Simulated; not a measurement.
TaN: the effect of functional

Crystal: TaN.

```
CELL_PARAMETERS angstrom
2.95746 0.00000 0.00000
-1.47873 2.56123 0.00000
0.00000 0.00000 2.90209
ATOMIC_POSITIONS crystal
Ta 0.00000 0.00000 0.50000
N 0.66667 0.33333 0.00000
```

The cell isn't the ideal one: volume scaled by 1.02.

Alike in all runs:

```yaml
Program: an electronic-structure code
Task: single point
Potentials_or_basis: all-electron LAPW, scalar-relativistic
Basis_error_allowed: 0.001 eV/atom
k_mesh: 10 × 10 × 9
Occupations: fermi-dirac, width 0.05 eV
Spin: no spin polarisation
```

| functional | cutoff | pressure (GPa) |
| --- | --- | --- |
| LDA | 344 eV (chosen from the basis error) | ? |
| PBEsol | 344 eV (chosen from the basis error) | -11.2 |
| r2SCAN | 345 eV (chosen from the basis error) | -6.9 |

What does the run with functional LDA give?

Pressure -17.7 GPa.

Wall time of the runs with 2 atoms in the input: LDA single point, 24 s; PBEsol single point, 29 s; r2SCAN single point, 38 s. They ran on one thread of AMD EPYC 7R13 (Zen 3). Each time covers all that its run computed. The hosts were shared, and the program was a development build.
